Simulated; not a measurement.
**Polymorphs of V2N**

Theory: DFT PBE, scalar-relativistic, plane waves, PAW. All cells share a 420 eV cutoff and Γ-centred k meshes spaced at most 0.3 Å⁻¹ (0.19 for metals, 2π included).

Temperature and zero-point effects are left out. The comparison covers the computed candidates alone. For metals, differences of a few meV/atom aren't resolved. No run is spin-polarised.

| # | started from | space group | atoms | V (Å³/atom) | ΔE (meV/atom) | gap on mesh (eV) |
| --- | --- | --- | --- | --- | --- | --- |
| 1 | database cell | P-31m (No. 162) | 9 | 10.5 | 0 | 0.00 |
| 2 | anti-beta-cristobalite type | Fd-3m (No. 227) | 6 | 25.7 | 1994 | 0.00 |

The lowest structure: Space group P-31m (No. 162), trigonal, a = 4.901 Å, c = 4.536 Å. Around V lie 3 N at 1.99 Å; N on Wyckoff site a (1 atom of the primitive cell) is coordinated by 6 V at 1.99 Å; N on Wyckoff site d (2 atoms of the primitive cell) has 6 V at 1.99 Å. Its energy against the elements is -0.97 eV/atom. Formation energies are uncorrected and refer to the lowest elemental structures computed at the same level (N₂ as a molecule).

Space group P-31m (No. 162). a = 4.901 Å, b = 4.901 Å, c = 4.536 Å, α = 90.00°, β = 90.00°, γ = 120.00°
```
atom  site  symmetry       x       y       z
   V    6k       ..m  0.6644  0.0000  0.7530
   N    1a      -3.m  0.0000  0.0000  0.0000
   N    2d       3.2  0.3333  0.6667  0.5000
```

The second: Space group Fd-3m (No. 227), cubic, a = 8.512 Å. Around V lie 2 N at 1.84 Å; around N lie 4 V at 1.84 Å.

Run times: 7 of the runs behind this took 4 s to 4.3 min of wall time each (median 24 s), on 1 to 2 threads of Arm Neoverse V1 or Intel Xeon at 2.7 GHz (where recorded). Among them: PBE relaxation (2 atoms), 25 s on one thread; PBE cell relaxation (4 runs), 8.2 s to 4.3 min each on 1 to 2 threads. This isn't a like-for-like benchmark. Some hosts were shared with other jobs. The program was a development build.
